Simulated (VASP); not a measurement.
## Band edges against the vacuum: ZnS(110)

Aim: ionisation energy and electron affinity of ZnS(110), from a slab and a bulk run lined up through core potentials.

Main program and level: VASP 6.6.1; PBEsol; plane waves and PAW (Zn, S).

The experiments to compare with:

For ZnS, sphalerite (zinc blende) (untreated commercial multispectral-grade CVD/HIP polycrystalline window), “On the Surface Hardening of Zinc Sulfide Windows by Gallium Sulfide” (2024, pmc:11595366) gives, by powder X-ray diffraction: lattice constant a (cubic a, untreated; bracketed figure appears to be the next digit …) 5.411 Å [commercial polycrystalline ceramic window; bracketed digit ambiguous (next digit or …].

For ZnS, zincblende (literature value, sample not described, 19 K), “Electronic, vibrational, and thermodynamic properties of ZnS (zincblende and rocksalt structure)” (2009, arxiv:0911.5022) quotes earlier work: band gap (direct gap E0 at Gamma) 3.85 eV [literature value at 19 K; includes electron-phonon renormalization, which the paper puts …].

## (1) The starting structure

Symmetry: F-43m, No. 216, cubic system. Conventional cell: a = 5.410 Å, b = 5.410 Å, c = 5.410 Å, α = 90.00°, β = 90.00°, γ = 90.00°. Nearest to Zn lie 4 S at 2.34 Å. S has 4 Zn at 2.34 Å nearest. Farther neighbours and most contacts between anions are not listed.

## (2) Relaxing the bulk crystal

The later steps need the crystal at this functional's own lattice; a raised cutoff keeps the stress reliable while the cell changes.

Input file INCAR:

```
SYSTEM = ZnS
PREC = Accurate
ENCUT = 360
EDIFF = 1E-06
NELM = 120
ISMEAR = 0
SIGMA = 0.03
LREAL = .FALSE.
ALGO = Normal
GGA = PS
NBANDS = 15
LORBIT = 11
LWAVE = .FALSE.
LCHARG = .FALSE.
KPAR = 4
LASPH = .TRUE.
IBRION = 2
NSW = 40
ISIF = 3
EDIFFG = -0.02
POTIM = 0.4
```

Input file POSCAR:

```
ZnS
1.0
    0.0000000000      2.7050000000      2.7050000000
    2.7050000000      0.0000000000      2.7050000000
    2.7050000000      2.7050000000      0.0000000000
Zn S
1 1
Direct
    0.0000000000      0.0000000000      0.0000000000
    0.2500000000      0.2500000000      0.2500000000
```

Input file KPOINTS:

```
Automatic mesh
0
Gamma
6 6 6
0 0 0
```

The projector-augmented-wave data sets are Zn and S (PBE family, release 64).

Run with:

```console
$ mpirun -np 4 vasp_std
```

Output:

```text
[banner, memory and clock lines left out]
running    4 mpi-ranks, on    1 nodes
 distrk:  each k-point on    1 cores,    4 groups
 distr:  one band on    1 cores,    1 groups

 POSCAR found type information on POSCAR ZnS
 POSCAR found :  2 types and       2 ions
|                                                                             |
|               ----> ADVICE to this user running VASP <----                  |
|                                                                             |
|     You enforced a specific xc type in the INCAR file but a different       |
|     [... a line on the potential file left out ...]
|     I HOPE YOU KNOW WHAT YOU ARE DOING!                                     |
|                                                                             |

 LDA part: xc-table for (Slater+PW92), standard interpolation
 POSCAR, INCAR and KPOINTS ok, starting setup
 FFT: planning ... GRIDC
 FFT: planning ... GRID_SOFT
 FFT: planning ... GRID
 WAVECAR not read
 entering main loop
       N       E                     dE             d eps       ncg     rms          rms(c)
DAV:   1     0.747885546593E+02    0.74789E+02   -0.74036E+03   480   0.110E+03
DAV:   2    -0.365132364309E+01   -0.78440E+02   -0.74527E+02   564   0.224E+02
DAV:   3    -0.793679750385E+01   -0.42855E+01   -0.42735E+01   599   0.566E+01
DAV:   4    -0.798015000137E+01   -0.43352E-01   -0.43345E-01   606   0.600E+00
DAV:   5    -0.798071370913E+01   -0.56371E-03   -0.56370E-03   578   0.636E-01    0.661E+00
DAV:   6    -0.759907364504E+01    0.38164E+00   -0.82832E-01   694   0.336E+01    0.518E+00
DAV:   7    -0.757963336441E+01    0.19440E-01   -0.24064E-01   578   0.493E+00    0.251E+00
DAV:   8    -0.757635029051E+01    0.32831E-02   -0.49672E-03   636   0.889E-01    0.603E-01
DAV:   9    -0.757618138804E+01    0.16890E-03   -0.99037E-04   599   0.273E-01    0.947E-02
DAV:  10    -0.757626999431E+01   -0.88606E-04   -0.14922E-04   572   0.102E-01    0.304E-02
DAV:  11    -0.757626208476E+01    0.79096E-05   -0.29361E-05   613   0.566E-02    0.651E-03
DAV:  12    -0.757626219447E+01   -0.10972E-06   -0.25023E-06   536   0.243E-02
   1 F= -.75762622E+01 E0= -.75762622E+01  d E =-.757626E+01
 curvature:   0.00 expect dE= 0.000E+00 dE for cont linesearch  0.000E+00
 trial: gam= 0.00000 g(F)=  0.495E-46 g(S)=  0.180E-01 ort = 0.000E+00 (trialstep = 0.100E+01)
 search vector abs. value=  0.180E-01
 bond charge predicted
       N       E                     dE             d eps       ncg     rms          rms(c)
DAV:   1    -0.779547959772E+01   -0.21922E+00   -0.22503E+00   613   0.320E+01    0.335E+00
DAV:   2    -0.761150374529E+01    0.18398E+00   -0.61655E-01   592   0.264E+01    0.124E+00
DAV:   3    -0.759099268566E+01    0.20511E-01   -0.26772E-02   666   0.291E+00    0.568E-01
DAV:   4    -0.758585115209E+01    0.51415E-02   -0.51301E-03   648   0.115E+00    0.302E-01
DAV:   5    -0.758499060330E+01    0.86055E-03   -0.90226E-04   760   0.568E-01    0.669E-02
DAV:   6    -0.758495401786E+01    0.36585E-04   -0.24844E-04   529   0.147E-01    0.296E-02
DAV:   7    -0.758495465301E+01   -0.63515E-06   -0.97460E-06   565   0.357E-02
   2 F= -.75849547E+01 E0= -.75849547E+01  d E =-.869246E-02
 trial-energy change:   -0.008692  1 .order   -0.008233   -0.018004    0.001539
 step:   0.9304(harm=  0.9213)  dis= 0.00000  next Energy=    -7.585008 (dE=-0.875E-02)
 bond charge predicted
       N       E                     dE             d eps       ncg     rms          rms(c)
DAV:   1    -0.758598282161E+01   -0.10288E-02   -0.10910E-02   606   0.233E+00    0.228E-01
DAV:   2    -0.758511130239E+01    0.87152E-03   -0.26227E-03   599   0.153E+00    0.878E-02
DAV:   3    -0.758501118676E+01    0.10012E-03   -0.10274E-04   558   0.106E-01    0.399E-02
DAV:   4    -0.758498669392E+01    0.24493E-04   -0.14592E-05   641   0.654E-02    0.199E-02
DAV:   5    -0.758498224928E+01    0.44446E-05   -0.35544E-06   613   0.335E-02    0.341E-03
DAV:   6    -0.758498223308E+01    0.16202E-07   -0.11169E-06   306   0.983E-03
   3 F= -.75849822E+01 E0= -.75849822E+01  d E =-.872004E-02
 curvature:  -0.45 expect dE=-0.791E-06 dE for cont linesearch -0.791E-06
 trial: gam=-0.00974 g(F)=  0.247E-45 g(S)=  0.174E-05 ort = 0.177E-03 (trialstep = 0.986E+00)
 search vector abs. value=  0.268E-09
 reached required accuracy - stopping structural energy minimisation
```

Wall time 3.2 s (4 MPI ranks of AMD EPYC 9R45, shared host); peak memory 0.44 GiB; 11 s of CPU time.

The logs omit lines about the potential files and the build; timing stands in the text.

Parts of OUTCAR (step 2):

```text
ion  position               nearest neighbor table
   1  0.000  0.000  0.000-   2 2.34   2 2.34   2 2.34   2 2.34
   2  0.250  0.250  0.250-   1 2.34   1 2.34   1 2.34   1 2.34

  LATTYP: Found a face centered cubic cell.
 ALAT       =     5.4100000000

 Subroutine GETGRP returns: Found 24 space group operations
 (whereof 24 operations were pure point group operations)

The static configuration has the point symmetry T_d .

 Found     16 irreducible k-points:

   k-points           NKPTS =     16   k-points in BZ     NKDIM =     16   number of bands    NBANDS=     15

   dimension x,y,z NGX =    24 NGY =   24 NGZ =   24
   dimension x,y,z NGXF=    48 NGYF=   48 NGZF=   48

   ENCUT  =  360.0 eV  26.46 Ry    5.14 a.u.   5.92  5.92  5.92*2*pi/ulx,y,z

   NELECT =      18.0000    total number of electrons

 k-points in reciprocal lattice and weights: Automatic mesh
   0.00000000  0.00000000  0.00000000       0.005
   0.16666667  0.00000000  0.00000000       0.037
   0.33333333  0.00000000  0.00000000       0.037
   0.50000000  0.00000000  0.00000000       0.019
   0.16666667  0.16666667  0.00000000       0.028
   0.33333333  0.16666667  0.00000000       0.111
   0.50000000  0.16666667  0.00000000       0.111
  -0.33333333  0.16666667  0.00000000       0.111
  -0.16666667  0.16666667  0.00000000       0.056
[...]
-0.33333333  0.33333333  0.16666667       0.111
  -0.33333333  0.50000000  0.16666667       0.056

 average (electrostatic) potential at core
       1 -35.8878       2 -88.4922

 E-fermi :   2.4199

 k-point     1 :       0.0000    0.0000    0.0000
  band No.  band energies     occupation
    ...
      5      -3.6736      2.00000
      6      -3.6736      2.00000
      7       2.2725      2.00000
      8       2.2725      2.00000
      9       2.2725      2.00000
     10       4.3630      0.00000
     11       8.5565      0.00000
     12       8.5565      0.00000
     13       8.5565      0.00000
     14      14.0414      0.00000
    ...

 k-point     2 :       0.1667    0.0000    0.0000
  band No.  band energies     occupation
    ...
      5      -3.6759      2.00000
      6      -3.6759      2.00000
      7       0.5208      2.00000
      8       2.0102      2.00000
      9       2.0102      2.00000
     10       5.4839      0.00000
     11       8.5602      0.00000
     12       8.9760      0.00000
     13       8.9760      0.00000
     14      13.1946      0.00000
    ...

 k-point     3 :       0.3333    0.0000    0.0000
  band No.  band energies     occupation
    ...
      5      -3.6613      2.00000
      6      -3.6613      2.00000
      7      -1.7646      2.00000
      8       1.5577      2.00000
      9       1.5577      2.00000
     10       5.6515      0.00000
     11       9.2172      0.00000
     12       9.2173      0.00000
     13      10.0715      0.00000
     14      13.8303      0.00000
    ...

  Total       -0.0054847     -0.0054847     -0.0054847      0.0000000      0.0000000      0.0000000
  in kB       -0.2287923     -0.2287923     -0.2287923      0.0000000      0.0000000      0.0000000
  external PRESSURE =      -0.2287923 kB  Pullay stress =       0.0000000 kB

  energy-cutoff  :      360.00
  volume of cell :       38.41
      direct lattice vectors                 reciprocal lattice vectors
     0.000000000  2.677915850  2.677915850    -0.186712364  0.186712364  0.186712364
     2.677915850  0.000000000  2.677915850     0.186712364 -0.186712364  0.186712364
     2.677915850  2.677915850 -0.000000000     0.186712364  0.186712364 -0.186712364

 POSITION                                       TOTAL-FORCE (eV/Angst)
 -----------------------------------------------------------------------------------
      0.00000      0.00000      0.00000         0.000000      0.000000      0.000000
      1.33896      1.33896      1.33896        -0.000000     -0.000000     -0.000000
 -----------------------------------------------------------------------------------
    total drift:                                0.000002      0.000002      0.000002

  FREE ENERGIE OF THE ION-ELECTRON SYSTEM (eV)
  ---------------------------------------------------
  free  energy   TOTEN  =        -7.5849822331 eV

  energy  without entropy=       -7.5849822331  energy(sigma->0) =       -7.58498223

 reached required accuracy - stopping structural energy minimisation

 total charge
# of ion       s       p       d       tot
------------------------------------------
    1        0.533   0.506   9.798  10.837
    2        1.308   2.422   0.000   3.730
--------------------------------------------------
tot          1.841   2.928   9.798  14.567

[... 3 further parts left out ...]
```

The PAW data sets were made with PBE, which is usual practice but a small mismatch for other functionals. The run keeps the 24 symmetry operations of its start, so it cannot find a distortion of lower symmetry.

The steps of the relaxation:

| step | energy less that of the first step (eV) | largest force (eV/Å) | pressure (GPa) | volume (Å³) |
| --- | --- | --- | --- | --- |
| 1 | 0.0000 | 0.0000 | -2.26 | 39.59 |
| 2 | -0.0087 | 0.0000 | 0.20 | 38.32 |
| 3 | -0.0087 | 0.0000 | -0.02 | 38.41 |

```
conventional cell, symmetrised  before  after  change
                         a (Å)   5.410  5.356  -1.0 %
                         b (Å)   5.410  5.356  -1.0 %
                         c (Å)   5.410  5.356  -1.0 %
              volume (Å³/atom)   19.79  19.20  -3.0 %
```

The relaxed structure:

```xyz
2
Lattice="0.0000 2.6779 2.6779 2.6779 0.0000 2.6779 2.6779 2.6779 0.0000" Properties=species:S:1:pos:R:3 pbc="T T T"
Zn    0.0000    0.0000    0.0000
S     1.3390    1.3390    1.3390
```

Numbers from this step:

* electronic cycles: 25
* electrons: 18
* free energy (TOTEN): -7.585 eV
* Fermi energy: 2.420 eV

The run ended after 3 ionic steps, 0.009 eV below its first step, once forces and stress met EDIFFG = -0.02.

## (3) Band edges of the bulk

A static bulk run at the slab's cutoff gives the band edges and the core potentials that tie them to the slab.

Input file INCAR:

```
SYSTEM = ZnS
PREC = Normal
ENCUT = 320
EDIFF = 1E-06
NELM = 120
ISMEAR = 0
SIGMA = 0.03
LREAL = .FALSE.
ALGO = Normal
GGA = PS
NBANDS = 15
LORBIT = 11
LWAVE = .FALSE.
LCHARG = .FALSE.
KPAR = 4
LASPH = .TRUE.
```

Input file POSCAR:

```
ZnS
1.0
    0.0000000000      2.6779158501      2.6779158501
    2.6779158501      0.0000000000      2.6779158501
    2.6779158501      2.6779158501      0.0000000000
Zn S
1 1
Direct
    0.0000000000      0.0000000000      0.0000000000
    0.2500000000      0.2500000000      0.2500000000
```

Input file KPOINTS:

```
Automatic mesh
0
Gamma
14 14 14
0 0 0
```

Run with:

```console
$ mpirun -np 4 vasp_std
```

Output:

```text
[banner, memory and clock lines left out]
running    4 mpi-ranks, on    1 nodes
 distrk:  each k-point on    1 cores,    4 groups
 distr:  one band on    1 cores,    1 groups

 POSCAR found type information on POSCAR ZnS
 POSCAR found :  2 types and       2 ions
 [... a notice as in an earlier step ...]

 LDA part: xc-table for (Slater+PW92), standard interpolation
 POSCAR, INCAR and KPOINTS ok, starting setup
 FFT: planning ... GRIDC
 FFT: planning ... GRID_SOFT
 FFT: planning ... GRID
 WAVECAR not read
 entering main loop
       N       E                     dE             d eps       ncg     rms          rms(c)
DAV:   1     0.694581107887E+02    0.69458E+02   -0.68715E+03  3150   0.102E+03
DAV:   2    -0.394348481126E+01   -0.73402E+02   -0.69631E+02  3617   0.213E+02
DAV:   3    -0.795269187791E+01   -0.40092E+01   -0.39975E+01  3820   0.536E+01
DAV:   4    -0.799045479815E+01   -0.37763E-01   -0.37757E-01  3869   0.547E+00
DAV:   5    -0.799089799962E+01   -0.44320E-03   -0.44320E-03  3813   0.561E-01    0.704E+00
DAV:   6    -0.761044404407E+01    0.38045E+00   -0.82088E-01  4575   0.334E+01    0.546E+00
DAV:   7    -0.758952632791E+01    0.20918E-01   -0.24280E-01  3673   0.494E+00    0.263E+00
DAV:   8    -0.758617187455E+01    0.33545E-02   -0.51504E-03  4360   0.992E-01    0.618E-01
DAV:   9    -0.758596658373E+01    0.20529E-03   -0.10281E-03  3792   0.268E-01    0.878E-02
DAV:  10    -0.758604679502E+01   -0.80211E-04   -0.15392E-04  3711   0.925E-02    0.234E-02
DAV:  11    -0.758603917156E+01    0.76235E-05   -0.25565E-05  3737   0.413E-02    0.470E-03
DAV:  12    -0.758603944552E+01   -0.27396E-06   -0.33750E-06  3631   0.133E-02
   1 F= -.75860394E+01 E0= -.75860394E+01  d E =-.896045E-16
```

Wall time 2.8 s (4 MPI ranks); peak memory 0.45 GiB; 9.2 s of CPU time.

OUTCAR, selected parts (step 3):

```text
  LATTYP: Found a face centered cubic cell.
 ALAT       =     5.3558317002

The static configuration has the point symmetry T_d .

 Found    104 irreducible k-points:

   k-points           NKPTS =    104   k-points in BZ     NKDIM =    104   number of bands    NBANDS=     15

   dimension x,y,z NGX =    18 NGY =   18 NGZ =   18
   dimension x,y,z NGXF=    36 NGYF=   36 NGZF=   36

   ENCUT  =  320.0 eV  23.52 Ry    4.85 a.u.   5.52  5.52  5.52*2*pi/ulx,y,z

   NELECT =      18.0000    total number of electrons

 E-fermi :   2.4254

 k-point     1 :       0.0000    0.0000    0.0000
  band No.  band energies     occupation
    ...
      5      -3.6592      2.00000
      6      -3.6592      2.00000
      7       2.2722      2.00000
      8       2.2722      2.00000
      9       2.2722      2.00000
     10       4.3608      0.00000
     11       8.5567      0.00000
     12       8.5567      0.00000
     13       8.5568      0.00000
     14      14.0475      0.00000
    ...

 k-point     2 :       0.0714    0.0000    0.0000
  band No.  band energies     occupation
    ...
      5      -3.6601      2.00000
      6      -3.6601      2.00000
      7       1.7973      2.00000
      8       2.2177      2.00000
      9       2.2177      2.00000
     10       4.7394      0.00000
     11       8.4973      0.00000
     12       8.6521      0.00000
     13       8.6521      0.00000
     14      13.7594      0.00000
    ...

  Total        0.0111803      0.0111803      0.0111803      0.0000000      0.0000000      0.0000000
  in kB        0.4663830      0.4663830      0.4663830      0.0000000      0.0000000      0.0000000
  external PRESSURE =       0.4663830 kB  Pullay stress =       0.0000000 kB

  energy-cutoff  :      320.00
  volume of cell :       38.41
      direct lattice vectors                 reciprocal lattice vectors
     0.000000000  2.677915850  2.677915850    -0.186712364  0.186712364  0.186712364
     2.677915850  0.000000000  2.677915850     0.186712364 -0.186712364  0.186712364
     2.677915850  2.677915850  0.000000000     0.186712364  0.186712364 -0.186712364

 POSITION                                       TOTAL-FORCE (eV/Angst)
 -----------------------------------------------------------------------------------
      0.00000      0.00000      0.00000         0.000000      0.000000      0.000000
      1.33896      1.33896      1.33896        -0.000000     -0.000000     -0.000000
 -----------------------------------------------------------------------------------
    total drift:                                0.000001      0.000001     -0.000001

  FREE ENERGIE OF THE ION-ELECTRON SYSTEM (eV)
  ---------------------------------------------------
  free  energy   TOTEN  =        -7.5860394455 eV

  energy  without entropy=       -7.5860394455  energy(sigma->0) =       -7.58603945

 total charge
# of ion       s       p       d       tot
------------------------------------------
    1        0.534   0.506   9.794  10.833
    2        1.308   2.423   0.000   3.732
--------------------------------------------------
tot          1.842   2.930   9.794  14.565

[... 1 part as in an earlier step ...]

[... 7 further parts left out ...]
```

The gap is read on the k-mesh alone, so it is an upper bound where the band edges lie off the mesh.

Numbers from this step:

| Property | Result |
| --- | --- |
| electronic cycles | 12 |
| free energy (TOTEN) | -7.586 eV |
| Fermi energy | 2.425 eV |
| metallic | no |
| gap on the k-mesh | 2.089 eV |
| least direct gap on the k-mesh | 2.089 eV |

[end of part 1 of 4]

[Lines on the potential files, build, host, timing and source positions are cut from VASP's logs without a mark.]

[Logs are printed without paths, hosts, clocks, repeated set-up lines and the standing remarks that a program may print on its own settings, such as how far it seeks lower states.]

[Hosts, paths, dates, database ids (printed as entryN), source tags and the programs' standing remarks are cut or masked in the printed files.]

[Runs that stopped without an error message from VASP are left out.]

[In band tables of VASP the shares of atoms and orbitals are scaled to a sum of 1 inside the atoms' spheres.]
